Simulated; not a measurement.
An 8-atom cell of SbI3 (R-3) from a materials database at its r2SCAN+rVV10 geometry, run in a plane-wave code at 2 levels of theory. No spin polarisation and no zero-point or thermal motion.

The LDA input:
```yaml
crystal:
  lattice:
    - [3.7118328204, 2.143027678, 6.9027745624]
    - [-3.7118328204, 2.143027678, 6.9027745624]
    - [0.0, -4.2860553561, 6.9027745624]
  atoms:
    - { symbol: Sb, position: [0.831801105, 0.831801105, 0.831801105] }
    - { symbol: Sb, position: [0.168198895, 0.168198895, 0.168198895] }
    - { symbol: I, position: [0.2500667602, 0.9249472438, 0.5821339716] }
    - { symbol: I, position: [0.9249472438, 0.5821339716, 0.2500667602] }
    - { symbol: I, position: [0.5821339716, 0.2500667602, 0.9249472438] }
    - { symbol: I, position: [0.7499332398, 0.0750527562, 0.4178660284] }
    - { symbol: I, position: [0.0750527562, 0.4178660284, 0.7499332398] }
    - { symbol: I, position: [0.4178660284, 0.7499332398, 0.0750527562] }
kpoints:
  mp_grid: { grid: [4, 4, 4] }
  band_path:
    path:
      - [0.0, 0.0, 0.0]
      - [-0.5, -0.5, -0.5]
      - [-0.5, -0.2309231452, -0.7690768548]
      - [-0.2309231452, 0.2309231452, -0.5]
      - [0.0, 0.0, -0.5]
      - [0.0, 0.3654615726, -0.3654615726]
      - [-0.3654615726, 0.0, -0.6345384274]
      - [-0.5, 0.0, -0.5]
      - [0.239583, 0.333333, 0.40625]
      - [0.328125, 0.328125, 0.328125]
      - [-0.35, -0.35, -0.35]
    npoints: 1
hamiltonian:
  xc: lda
scf:
  occupations: { method: fixed }
  n_extra_bands: 6
output:
  forces: true
  stress: true
  eigenvalues: true
  write_density: true
  write_potential: true
  elf: true
  volumetric_format: npy
```

Main results, then, where recorded, the levels near the gap in eV from the Fermi energy (columns number the bands from 0), one row a point of the path (Γ, T, H₂, H₀, L, S₀, S₂, F, (0.240, 1/3, 0.406), Γ–T (0.66), Γ–T (0.70)):
```
Crystal: 8 atoms, lattice volume = 329.451 Å³
Symmetry: 6 space group operations
Space group: R-3 (ITA 148)
```
```
Basis set: ecut = 420 eV, 6491 PW (Γ)
Bands: 72, of which v1, the nominal top of the filled ones, is band 66 counted from 1 (65 counted from 0)
k-points: 14 of 64
Free energy (F): -56809.222409 eV
Fermi energy:    4.732237 eV
--- Forces (eV/Å), atoms counted from 1 ---
  atom   1  Sb      0.00000      0.00000      0.01177
  atom   2  Sb      0.00000      0.00000    -0.01177
  atom   3  I     -0.11929    -0.00458    -0.12202
  atom   4  I       0.05568      0.10560    -0.12202
  atom   5  I       0.06361    -0.10102    -0.12202
  atom   6  I       0.11929      0.00458      0.12202
  atom   7  I     -0.05568    -0.10560      0.12202
  atom   8  I     -0.06361      0.10102      0.12202
--- Stress (GPa, compression-positive) ---
       -1.380954       0.000000       0.000000
        0.000000      -1.380954       0.000000
        0.000000       0.000000      -1.512833
  P = ⅓ Tr σ = -1.4249 GPa (-14.249 kbar)
```
```tsv
band_62	band_63	band_64	band_65	band_66	band_67	band_68
-0.535	-0.532	-0.532	-0.155	2.096	2.256	2.256
-0.569	-0.501	-0.501	0.000	1.999	2.388	2.388
-0.612	-0.523	-0.396	-0.198	2.315	2.480	2.679
-0.612	-0.523	-0.396	-0.198	2.315	2.480	2.679
-0.649	-0.582	-0.389	-0.131	2.264	2.590	2.632
-0.612	-0.587	-0.415	-0.167	2.263	2.376	2.694
-0.612	-0.587	-0.415	-0.167	2.263	2.376	2.694
-0.746	-0.478	-0.117	-0.104	2.130	2.295	2.785
-0.568	-0.509	-0.368	0.037	2.107	2.313	2.420
-0.542	-0.496	-0.496	0.016	1.987	2.290	2.290
-0.562	-0.499	-0.499	0.019	1.987	2.310	2.310
```

The LDA gap is indirect, 1.95 eV (k = (0.240, 1/3, 0.406) to Γ–T (0.66 of the way from Γ)), below the direct gap of 1.97 eV at Γ–T (0.70 of the way from Γ). Least and direct gap differ so little that the kind isn't settled.

Q: In the first input these blocks are replaced (the band path and keys that only write files left aside):
```yaml
kpoints:
  mp_grid: { grid: [2, 2, 2] }
hamiltonian:
  xc: hse06
```
What comes out?

A:
```
Basis set: ecut = 420 eV, 6491 PW (Γ)
Bands: 72, of which v1, the nominal top of the filled ones, is band 66 counted from 1 (65 counted from 0)
k-points: 4 of 8
Exchange kernel: α = 0.2500, screened, ω = 0.2079 Å⁻¹, Wigner–Seitz truncation, v(0) = 1021.2028 eV·Å³, q-mesh 2×2×2
hybrid outer 1: dexx = +2.055e-2 eV, tail = 1.38e-4 eV
hybrid outer 2: dexx = +1.970e-6 eV, tail = 4.31e-8 eV, Δε = 2.86e-3 eV, ΔF = 6.15e-3 eV/Å
hybrid outer 3: dexx = +9.626e-10 eV, tail = 8.30e-10 eV, Δε = 6.28e-5 eV, ΔF = 1.62e-4 eV/Å
Free energy (F): -58085.384936 eV
Fermi energy:    4.662347 eV
--- Forces (eV/Å), atoms counted from 1 ---
  atom   1  Sb      0.00000      0.00000    -0.05329
  atom   2  Sb      0.00000      0.00000      0.05329
  atom   3  I     -0.10896      0.02017    -0.15422
  atom   4  I       0.07195      0.08428    -0.15422
  atom   5  I       0.03702    -0.10445    -0.15422
  atom   6  I       0.10896    -0.02017      0.15422
  atom   7  I     -0.07195    -0.08428      0.15422
  atom   8  I     -0.03702      0.10445      0.15422
--- Stress (GPa, compression-positive) ---
        0.503608       0.000000       0.000000
        0.000000       0.503608       0.000000
        0.000000       0.000000       0.403039
  P = ⅓ Tr σ = 0.4701 GPa (4.701 kbar)
```
```tsv
band_62	band_63	band_64	band_65	band_66	band_67	band_68
-0.883	-0.817	-0.663	-0.250	2.716	2.824	2.824
-0.833	-0.833	-0.675	0.000	2.633	2.953	2.953
-0.947	-0.873	-0.496	-0.281	2.930	3.098	3.269
-0.947	-0.873	-0.496	-0.281	2.930	3.098	3.269
-0.985	-0.786	-0.623	-0.172	2.847	3.232	3.255
-0.952	-0.826	-0.597	-0.255	2.886	2.995	3.281
-0.952	-0.826	-0.597	-0.255	2.886	2.995	3.281
-1.081	-0.815	-0.249	-0.159	2.707	2.924	3.400
-0.909	-0.792	-0.504	-0.002	2.721	2.889	3.002
-0.837	-0.837	-0.606	-0.016	2.622	2.859	2.859
-0.837	-0.837	-0.625	-0.008	2.622	2.877	2.877
```
With HSE06 the valence top lies at T and the conduction bottom at Γ–T (0.66 of the way from Γ), 2.62 eV higher; the smallest vertical gap, at Γ–T (0.70 of the way from Γ), is 2.63 eV. Least and direct gap differ so little that the kind isn't settled. The mean pressure at these positions is +0.5 GPa, compression counted positive. The stress of a hybrid is loosely converged here.

The hybrids run on coarser meshes, which limits their stresses and small splittings of levels.

Totals of different functionals can't be compared.

Spin-orbit coupling is left out, which matters wherever the heavy atoms make up the band edges.

The meshes of the hybrids are coarse, so their gaps aren't converged to the digits shown.

Timing: 5 timed runs behind this (inputs of 8 atoms) took 13 s to 2.9 min of wall time each (median 63 s), on 2 threads of AMD EPYC 7R13 (Zen 3), plus one NVIDIA H100 GPU for one of the runs. Among them: LDA single point, 13 s on 2 threads; HSE06 single point, 1.9 min on one NVIDIA H100 GPU, with 2 threads; r2SCAN+rVV10 relaxation, 2.9 min on 2 threads. Launch command of the longest: `dft run input.yaml --threads 2 --pin off --max-ram 29491MiB --backend cpu --events-out ev --progress --plain --runs-dir out`. The times give a sense of scale, and aren't a controlled comparison. The hosts were shared with other jobs. The program was a development build.
